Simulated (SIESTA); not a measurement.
CuNi under changes of volume

One of the cells (10.826 Å³/atom); the others are scaled copies at fixed shape and fractional positions:

```
CELL_PARAMETERS angstrom
1.23899 0.71533 4.07152
-1.23899 0.71533 4.07152
0.00000 -1.43066 4.07152
ATOMIC_POSITIONS crystal
Cu 0.00000 0.00000 0.00000
Ni 0.50000 0.50000 0.50000
```

The cell comes from a database or a generator and needn't be the stable form of this composition.

| Property | Result |
| --- | --- |
| Program | SIESTA 5.4.2 |
| Functional | LDA |
| Potentials or basis | PseudoDojo 0.4 standard (LDA files) |
| Basis | DZP (energy shift 0.003 Ry; two zetas on semicore shells) |
| Grid cutoff | 800 Ry |
| Energy shift | 0.003 Ry |
| k mesh | 9 × 9 × 9 |
| Occupations | fermi-dirac, width 0.05 eV |
| Spin | collinear spin, ferromagnetic start |
| Starting moments | [0.6, 1.0] μB |

```tsv
volume (Å³/atom)	energy over the lowest point (meV/atom)	pressure (GPa)
10.176	2.43	4.5
10.393	0.00	-0.7
10.609	4.18	-5.3
10.826	14.08	-9.2
11.042	29.04	-12.8
11.259	?	?
11.475	72.08	-18.8
```

Question: What does the run at 11.259 Å³/atom give?

Answer: Energy over the lowest point 48.53 meV/atom; pressure -15.9 GPa.

Worked out: A Birch-Murnaghan fit of order 3 (a polynomial in V^(-2/3)) to the other rows has its minimum at 10.36 Å³/atom with B0 = V·E''(V) = 235 GPa and B' = 4.9 at fixed shape and positions, which overstates the stiffness. It gives 48.62 meV/atom at 11.259 Å³/atom, against the run's 48.53, and -dE/dV = -16.0 GPa, against -15.9.

Energies are extrapolated to zero smearing.

Caveats: short orbitals over semicore shells can move pressures by several GPa; the basis of atomic orbitals isn't converged, which shifts pressures, moduli and gaps.

Time and hardware: 7 timed runs behind this (LDA single point; inputs of 2 atoms) took 5.4 to 5.9 min of wall time each (median 5.8 min), on one thread of Arm Neoverse V1. Launch command of the longest: `siesta CuNi.fdf > CuNi.out 2>&1`. The hosts were shared with other jobs.
